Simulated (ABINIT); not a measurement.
# Ir2Ru3 in ABINIT: work function with PBE

Aim: the work function of Ir2Ru3 with PBE.

Everything below comes from runs of ABINIT 10.8.3 (patched build). Logs are shortened: lines on timing, memory, paths and dates and some standing lists are left out, and cuts for length are marked. The log counts tension as positive stress, the text compression.

### 1 The undisturbed slab

The cell holds a slab with vacuum, 5 atoms: a = 2.725 Å, b = 2.725 Å, c = 23.661 Å, α = 90.00°, β = 90.00°, γ = 120.00°.

### 2 Work function, PBE

Contents of run.abi:

```
pp_dirpath "./"
pseudos "Ru.GGA_PBE-JTH.xml, Ir.GGA_PBE-JTH.xml"

acell 2.72491108 2.7249110814 23.66139529 Angstrom
rprim
     1.0000000000     0.0000000000     0.0000000000
    -0.4999999997     0.8660254039     0.0000000000
     0.0000000000     0.0000000000     1.0000000000
ntypat 2
znucl 44 77
natom 5
typat 1 2 1 2 1
xred
     0.6666666700     0.3333333300     0.3175991800
     0.0000000000     0.0000000000     0.4075948300
     0.6666666700     0.3333333300     0.5000000000
     0.0000000000     0.0000000000     0.5924051700
     0.6666666700     0.3333333300     0.6824008200
chkprim 0
chksymtnons 0
tolsym 1.0e-6

ecut 16.0
pawecutdg 32.0
pawxcdev 0

kptopt 1
ngkpt 11 11 1
nshiftk 1
shiftk 0.0 0.0 0.0

ixc 11

nband 47
occopt 3
tsmear 0.05 eV

nstep 120
tolvrs 1.0e-9

iomode 3
prtwf 0
prteig 0
prtebands 0
enunit 1
prtden 1
prtvha 1
prtvclmb 1
prtpot 1
```

Potentials or basis: JTH PAW PBE v2.0.

The run is started by

```sh
mpirun --bind-to none -np 4 abinit run.abi > log 2>&1
```

run.abo:

```text
.Version 10.8.3 of ABINIT
 Symmetries : space group P-6 m 2 (#187); Bravais hP (primitive hexag.)
================================================================================
 Values of the parameters that define the memory need of the present run
     intxc =       0    ionmov =       0      iscf =      17    lmnmax =      18
     lnmax =       6     mgfft =     162  mpssoang =       3    mqgrid =   11387
     natom =       5  nloc_mem =       2    nspden =       1   nspinor =       1
    nsppol =       1      nsym =      12    n1xccc =       1    ntypat =       2
    occopt =       3   xclevel =       2
       mpw =        3166          nfft =       64800          nkpt =          16
Pmy_natom=         2
 PAW method is used; the additional fine FFT grid is defined by:
   mgfftf=       240    nfftf =    216000
================================================================================
================================================================================

--------------------------------------------------------------------------------
------------- Echo of variables that govern the present computation ------------
--------------------------------------------------------------------------------
 -outvars: echo values of preprocessed input variables --------
            acell      5.1493356587E+00  5.1493356613E+00  4.4713556855E+01 Bohr
              amu      1.01070000E+02  1.92220000E+02
          chkprim           0
      chksymtnons           0
             ecut      1.60000000E+01 Hartree
           enunit           1
              ixc          11
         kptrlatt       11    0    0      0   11    0      0    0    1
          kptrlen      5.66426922E+01
            natom           5
            nband          47
            ngfft          20      20     162
          ngfftdg          30      30     240
             nkpt          16
            nstep         120
             nsym          12
           ntypat           2
           occopt           3
        pawecutdg      3.20000000E+01 Hartree
         pawxcdev           0
        prtebands           0
           prteig           0
           prtpot           1
         prtvclmb           1
           prtvha           1
            prtwf           0
            rprim      1.0000000000E+00  0.0000000000E+00  0.0000000000E+00
                      -4.9999999970E-01  8.6602540390E-01  0.0000000000E+00
                       0.0000000000E+00  0.0000000000E+00  1.0000000000E+00
          spgroup         187
           tolsym      1.00000000E-06
           tolvrs      1.00000000E-09
           tsmear      1.83746611E-03 Hartree
            typat      1  2  1  2  1
           useylm           1
           xangst      1.3624555400E+00  7.8661407329E-01  7.5148397418E+00
                       0.0000000000E+00  0.0000000000E+00  9.6442623908E+00
                       1.3624555400E+00  7.8661407329E-01  1.1830697645E+01
                       0.0000000000E+00  0.0000000000E+00  1.4017132899E+01
                       1.3624555400E+00  7.8661407329E-01  1.6146555548E+01
            xcart      2.5746678294E+00  1.4864851653E+00  1.4200988992E+01
                       0.0000000000E+00  0.0000000000E+00  1.8225014605E+01
                       2.5746678294E+00  1.4864851653E+00  2.2356778427E+01
                       0.0000000000E+00  0.0000000000E+00  2.6488542250E+01
                       2.5746678294E+00  1.4864851653E+00  3.0512567863E+01
             xred      6.6666666667E-01  3.3333333333E-01  3.1759918000E-01
                       0.0000000000E+00  0.0000000000E+00  4.0759483000E-01
                       6.6666666667E-01  3.3333333333E-01  5.0000000000E-01
                       0.0000000000E+00  0.0000000000E+00  5.9240517000E-01
                       6.6666666667E-01  3.3333333333E-01  6.8240082000E-01
            znucl       44.00000   77.00000

================================================================================

 chkinp: Checking input parameters for consistency.

================================================================================
== DATASET  1 ==================================================================

--- !DatasetInfo
iteration_state: {dtset: 1, }
dimensions: {natom: 5, nkpt: 16, mband: 47, nsppol: 1, nspinor: 1, nspden: 1, mpw: 3166, }
cutoff_energies: {ecut:  16.0, pawecutdg:  32.0, }
electrons: {nelect:   7.80000000E+01, charge:   0.00000000E+00, occopt:   3.00000000E+00, tsmear:   1.83746611E-03, }
meta: {optdriver: 0, ionmov: 0, optcell: 0, iscf: 17, paral_kgb: 0, }
...

 Exchange-correlation functional for the present dataset will be:
  GGA: Perdew-Burke-Ernzerhof functional - ixc=11
  J.P.Perdew, K.Burke, M.Ernzerhof, PRL 77, 3865 (1996)

 Real(R)+Recip(G) space primitive vectors, cartesian coordinates (Bohr,Bohr^-1):
 R(1)=  5.1493357  0.0000000  0.0000000  G(1)=  0.1941998  0.1121213  0.0000000
 R(2)= -2.5746678  4.4594555  0.0000000  G(2)=  0.0000000  0.2242426  0.0000000
 R(3)=  0.0000000  0.0000000 44.7135569  G(3)=  0.0000000  0.0000000  0.0223646
 Unit cell volume ucvol=  1.0267678E+03 bohr^3
 Angles (23,13,12)=  9.00000000E+01  9.00000000E+01  1.20000000E+02 degrees

 Coarse grid specifications (used for wave-functions):

 getcut: wavevector=  0.0000  0.0000  0.0000  ngfft=  20  20 162
         ecut(hartree)=     16.000   => boxcut(ratio)=   2.01211

 Fine grid specifications (used for densities):

 getcut: wavevector=  0.0000  0.0000  0.0000  ngfft=  30  30 240
[... 96 lines left out ...]
lattice_angles: [ 90.000,  90.000, 120.000, ] # degrees, (23, 13, 12)
lattice_volume:   1.0267678E+03
convergence: {deltae: -1.008E-07, res2:  5.131E-10, residm:  7.617E-05, diffor: null, }
etotal    :  -4.41096506E+02
entropy   :   0.00000000E+00
fermie    :   1.45417905E-01
cartesian_stress_tensor: # hartree/bohr^3
- [  9.06725654E-05,  -6.18076613E-13,   0.00000000E+00, ]
- [ -6.18076613E-13,   9.06725493E-05,   0.00000000E+00, ]
- [  0.00000000E+00,   0.00000000E+00,   4.28195318E-06, ]
pressure_GPa:  -1.8204E+00
xred      :
- [  6.6667E-01,   3.3333E-01,   3.1760E-01, Ru]
- [  0.0000E+00,   0.0000E+00,   4.0759E-01, Ir]
- [  6.6667E-01,   3.3333E-01,   5.0000E-01, Ru]
- [  0.0000E+00,   0.0000E+00,   5.9241E-01, Ir]
- [  6.6667E-01,   3.3333E-01,   6.8240E-01, Ru]
cartesian_forces: # hartree/bohr
- [  4.01595792E-27,   2.31861438E-27,   7.62219356E-05, ]
- [ -2.67730528E-27,  -1.54574292E-27,   1.67949554E-05, ]
- [  4.01595792E-27,   2.31861438E-27,   5.42101086E-21, ]
- [ -9.37056848E-27,  -5.41010023E-27,  -1.67949554E-05, ]
- [  4.01595792E-27,   2.31861438E-27,  -7.62219356E-05, ]
force_length_stats: {min:   5.42101086E-21, max:   7.62219356E-05, mean:   3.72067564E-05, }
...

 Integrated electronic density in atomic spheres:
 ------------------------------------------------
 Atom  Sphere_radius  Integrated_density
    1        2.21047         13.63707298
    2        2.51066         13.63141344
    3        2.21047         13.65538597
    4        2.51066         13.63141344
    5        2.21047         13.63707298

================================================================================

 ----iterations are completed or convergence reached----

 Mean square residual over all n,k,spin=   19.278E-08; max=  76.175E-06
 reduced coordinates (array xred) for    5 atoms
       0.666666666667      0.333333333333      0.317599180000
       0.000000000000      0.000000000000      0.407594830000
       0.666666666667      0.333333333333      0.500000000000
       0.000000000000      0.000000000000      0.592405170000
       0.666666666667      0.333333333333      0.682400820000
 rms dE/dt=  1.2743E-03; max dE/dt=  3.4082E-03; dE/dt below (all hartree)
    1       0.000000000000      0.000000000000     -0.003408153851
    2       0.000000000000      0.000000000000     -0.000750962191
    3       0.000000000000      0.000000000000      0.000000000000
    4       0.000000000000      0.000000000000      0.000750962191
    5       0.000000000000      0.000000000000      0.003408153851

 cartesian coordinates (angstrom) at end:
    1      1.36245554003916     0.78661407328701     7.51483974175986
    2      0.00000000000000     0.00000000000000     9.64426239079035
    3      1.36245554003916     0.78661407328701    11.83069764500000
    4      0.00000000000000     0.00000000000000    14.01713289920965
    5      1.36245554003916     0.78661407328701    16.14655554824014

 cartesian forces (hartree/bohr) at end:
    1      0.00000000000000     0.00000000000000     0.00007622193560
    2     -0.00000000000000    -0.00000000000000     0.00001679495536
    3      0.00000000000000     0.00000000000000     0.00000000000000
    4     -0.00000000000000    -0.00000000000000    -0.00001679495536
    5      0.00000000000000     0.00000000000000    -0.00007622193560
 frms,max,avg= 2.8499951E-05 7.6221936E-05   0.000E+00  0.000E+00  0.000E+00 h/b

 cartesian forces (eV/Angstrom) at end:
    1      0.00000000000000     0.00000000000000     0.00391948951832
    2     -0.00000000000000    -0.00000000000000     0.00086363132817
    3      0.00000000000000     0.00000000000000     0.00000000000000
    4     -0.00000000000000    -0.00000000000000    -0.00086363132817
    5      0.00000000000000     0.00000000000000    -0.00391948951832
 frms,max,avg= 1.4655264E-03 3.9194895E-03   0.000E+00  0.000E+00  0.000E+00 e/A
 length scales=  5.149335658652  5.149335661297 44.713556854944 bohr
              =  2.724911080000  2.724911081400 23.661395290000 angstroms
 Fermi (or HOMO) energy (eV) =   3.95702   Average Vxc (eV)=  -6.91482
 Eigenvalues (   eV  ) for nkpt=  16  k points:
 kpt#   1, nband= 47, wtk=  0.00826, kpt=  0.0000  0.0000  0.0000 (reduced coord)
 -69.27254  -68.85895  -68.85895  -45.94789  -45.93569  -45.66550  -45.66550  -45.66530
 -45.66530  -39.33967  -38.90701  -38.90622  -38.85194  -38.85194  -38.43670  -38.43670
 -38.43669  -38.43669   -5.78703   -5.15238   -2.89940   -2.19999   -1.93343    0.11471
   0.11471    0.23197    0.23197    0.62419    0.67419    1.07003    1.07003    1.25264
   1.52380    1.52380    1.90365    1.90365    2.15143    2.61334    2.61334    3.30481
   3.30481    4.03780    4.25196    4.25196    4.64741    4.72684    4.73422
 prteigrs : prtvol=0 or 1, do not print more k-points.

--- !EnergyTerms
iteration_state     : {dtset: 1, }
comment             : Components of total free energy in Hartree
kinetic             :  5.36544110411861E+01
hartree             :  1.88439285510795E+03
xc                  : -1.87878322222866E+01
Ewald energy        :  1.48439879913212E+03
psp_core            :  1.26554025551221E+01
local_psp           : -3.89184876979049E+03
PAW spherical_terms :  3.44401099493157E+01
internal            : -4.41095024227089E+02
'-kT*entropy'       : -1.45959923464551E-03
total_energy        : -4.41096483826323E+02
total_energy_eV     : -1.20028467931422E+04
...

--- !EnergyTermsDC
iteration_state     : {dtset: 1, }
comment             : '"Double-counting" decomposition of free energy'
band_energy         : -6.04564292246044E+01
Ewald energy        :  1.48439879913212E+03
psp_core            :  1.26554025551221E+01
xc_dc               : -1.87925589913529E+03
PAW spherical_terms :  1.56308066030988E+00
internal            : -4.41095046012346E+02
'-kT*entropy'       : -1.45959923464551E-03
total_energy_dc     : -4.41096505611580E+02
total_energy_dc_eV  : -1.20028473859492E+04
...

--- !EnergyTermsWithPAWCore
iteration_state     : {dtset: 1, }
comment             : 'Components of total free energy, including PAW core contributions'
Total energy        : -4.92489728891264E+04
Total energy DC     : -4.92489729109117E+04
Total energy (eV)   : -1.34013282350387E+06
Total energy DC (eV): -1.34013282409667E+06
...

 Cartesian components of stress tensor (hartree/bohr^3)
  sigma(1 1)=  9.06725654E-05  sigma(3 2)=  0.00000000E+00
  sigma(2 2)=  9.06725493E-05  sigma(3 1)=  0.00000000E+00
  sigma(3 3)=  4.28195318E-06  sigma(2 1)= -6.18076613E-13

-Cartesian components of stress tensor (GPa)         [Pressure= -1.8204E+00 GPa]
- sigma(1 1)=  2.66767897E+00  sigma(3 2)=  0.00000000E+00
- sigma(2 2)=  2.66767850E+00  sigma(3 1)=  0.00000000E+00
- sigma(3 3)=  1.25979412E-01  sigma(2 1)= -1.81844418E-08

== END DATASET(S) ==============================================================
================================================================================

 -outvars: echo values of variables after computation  --------
            acell      5.1493356587E+00  5.1493356613E+00  4.4713556855E+01 Bohr
           etotal     -4.4109650561E+02
            fcart      4.0159579186E-27  2.3186143837E-27  7.6221935601E-05
                      -2.6773052791E-27 -1.5457429224E-27  1.6794955356E-05
                       4.0159579186E-27  2.3186143837E-27  5.4210108624E-21
                      -9.3705684767E-27 -5.4101002285E-27 -1.6794955356E-05
                       4.0159579186E-27  2.3186143837E-27 -7.6221935601E-05
            rprim      1.0000000000E+00  0.0000000000E+00  0.0000000000E+00
                      -4.9999999970E-01  8.6602540390E-01  0.0000000000E+00
                       0.0000000000E+00  0.0000000000E+00  1.0000000000E+00
           strten      9.0672565354E-05  9.0672549282E-05  4.2819531824E-06
                       0.0000000000E+00  0.0000000000E+00 -6.1807661332E-13
           xangst      1.3624555400E+00  7.8661407329E-01  7.5148397418E+00
                       0.0000000000E+00  0.0000000000E+00  9.6442623908E+00
                       1.3624555400E+00  7.8661407329E-01  1.1830697645E+01
                       0.0000000000E+00  0.0000000000E+00  1.4017132899E+01
                       1.3624555400E+00  7.8661407329E-01  1.6146555548E+01
             xred      6.6666666667E-01  3.3333333333E-01  3.1759918000E-01
                       0.0000000000E+00  0.0000000000E+00  4.0759483000E-01
                       6.6666666667E-01  3.3333333333E-01  5.0000000000E-01
                       0.0000000000E+00  0.0000000000E+00  5.9240517000E-01
                       6.6666666667E-01  3.3333333333E-01  6.8240082000E-01
 Calculation completed.
```

It took 1.9 min on 4 MPI ranks of Arm Neoverse V2, shared host; peak memory 0.6 GiB.

Results:

```
Free energy                                           : -12002.8474 eV
Largest force                                         : 0.004 eV/Å
Band gap on the k mesh                                : none (metal or under the smearing width)
Valence electrons inside the program's atomic spheres : Ru 13.64, 13.66; Ir 13.63
Work function                                         : 5.18 eV
```

Forces on the atoms (eV/Å):
```
Ru   0.000  0.000  0.004
Ir   0.000  0.000  0.001
Ru   0.000  0.000  0.000
Ir   0.000  0.000 -0.001
Ru   0.000  0.000 -0.004
```
